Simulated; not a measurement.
# SnTe2Pb (R-3m), axial (c/a) deformation path

Level of theory: DFT PBE, scalar-relativistic, plane waves, PAW. The runs took a 420 eV cutoff, a Γ-centred 9×9×9 mesh and Gaussian smearing (0.03 eV). Spin–orbit coupling is left out, which can shift energies with elements as heavy as these. No spin polarisation. Energies are free energies at this smearing, counted from the undisturbed cell; pressure is positive in compression.

The undisturbed cell (as given, not relaxed at this level; it stands at 0.6 GPa, and it needn't be the usual structure):

```xyz
4
Lattice="2.2822 1.3176 7.4586 -2.2822 1.3176 7.4586 0.0000 -2.6353 7.4586" Properties=species:S:1:pos:R:3 pbc="T T T"
Sn    0.0000    0.0000   11.1879
Te    0.0000    0.0000    5.5374
Te    0.0000    0.0000   16.8384
Pb    0.0000    0.0000    0.0000
```

At fixed volume and fractional coordinates, lengths along (0.000, 0.000, 1.000) are scaled against those across it; ρ is that ratio over its starting value.

| ρ | ΔE (meV/atom) |
| --- | --- |
| 0.850 | 48.3 |
| 0.920 | 14.2 |
| 0.960 | 3.6 |
| 1.000 | 0.0 |
| 1.100 | 20.4 |
| 1.200 | 72.7 |

Question: Predict the pressure (GPa) at each point.

Answer:
| ρ | pressure (GPa) |
| --- | --- |
| 0.850 | 0.4 |
| 0.920 | 0.6 |
| 0.960 | 0.6 |
| 1.000 | 0.6 |
| 1.100 | 0.5 |
| 1.200 | 0.0 |

Run times: 6 of the runs behind this (PBE single point; inputs of 4 atoms) took 23 to 28 s of wall time each (median 27 s), on one thread (processor not recorded). The program was a development build.
